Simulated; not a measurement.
## ScPt: the change of pressure and energy less free atoms with volume scale

All results are calculated. Periodic Kohn-Sham DFT of a crystal at fixed atoms, scaled to volume_scale times the given cell; pressure positive in compression, energy less spherical unpolarised free atoms, largest_vzz the field gradient of largest size among the nuclei.

The cell before it is scaled or strained (space group Pm-3m, No. 221):
```
CELL_PARAMETERS angstrom
3.27000 0.00000 0.00000
0.00000 3.27000 0.00000
0.00000 0.00000 3.27000
ATOMIC_POSITIONS crystal
Sc 0.50000 0.50000 0.50000
Pt 0.00000 0.00000 0.00000
```

Settings of every row: method all-electron LAPW; functional PBE; relativity scalar; k mesh 11x11x11; filling fermi-dirac; smearing width 0.08 eV; basis error target 0.25 meV/atom; nucleus gaussian.

Atom start moment: 0 on all atoms.

Limits: no spin-orbit coupling on heavy atoms.

```csv
row,volume scale,V (Å³/atom),pressure (GPa),energy less free atoms (eV/atom)
1,0.9405,16.443,15.255,-6.4912
2,0.97,16.958,9.407,-6.5306
3,1,17.483,?,?
4,1.03,18.007,-0.018,-6.5597
5,1.06,18.532,-3.718,-6.5534
```

Question: what pressure and energy less free atoms should row 3 give?

Worked fit of pressure. Take u = (V_r/V)^(2/3) − 1 with V_r = 17.483 Å³ an atom, which is twice the finite (Eulerian) strain; such expansions in the strain, on which the Birch-Murnaghan equation of state is built, carry the rest volume and the bulk modulus. The shown rows have u = 0.04173, 0.02053, -0.0195, -0.0381. Least squares give pressure = 4.3152 + 235.223 × u + 643.15 × u² GPa; a straight line predicts inner rows, each left out in turn, worse (root mean square 0.59 against 0.022 GPa). The rows lie off it by 0.004, -0.008, 0.009, -0.005 (root mean square 0.0068 GPa). The pressure vanishes at u = -0.0194, or V = 18 Å³ an atom, and there the bulk modulus at fixed shape and fractions is B = −V dP/dV = (2/3)(1 + u) dP/du = 137 GPa. The withheld row has u = 0, so the fit gives 4.3152 + 235.223 × (0) + 643.15 × (0)² = 4.315 GPa.

The calculation gave 4.321 GPa. The fit lies 0.006 GPa (0.032 % of the column's range) below it; its largest miss of a shown row is 0.009 GPa.

Worked fit of energy less free atoms. Take u = (V_r/V)^(2/3) − 1 with V_r = 17.483 Å³ an atom, which is twice the finite (Eulerian) strain; such expansions in the strain, on which the Birch-Murnaghan equation of state is built, carry the rest volume and the bulk modulus. The shown rows have u = 0.04173, 0.02053, -0.0195, -0.0381. Least squares give energy less free atoms = −6.55287 + 0.7117 × u + 18.343 × u² eV/atom; a straight line predicts inner rows, each left out in turn, worse (root mean square 0.017 against 0.00018 eV/atom). The rows lie off it by 0.0000, -0.0001, 0.0001, 0.0000. Its lowest point lies at u = -0.0194, or V = 18 Å³ an atom, and the curvature there gives the bulk modulus at fixed shape and fractions, B = (4/9)(1 + u)² E″(u)/V = 140 GPa. The withheld row has u = 0, so the fit gives −6.55287 + 0.7117 × (0) + 18.343 × (0)² = -6.5529 eV/atom.

The calculation gave -6.5529 eV/atom. The fit meets it to the printed digit.

Time and hardware: 5 timed runs behind this (inputs of 2 atoms) took 20 to 28 s of wall time each (median 21 s), on one thread (processor not recorded). The program was a development build.
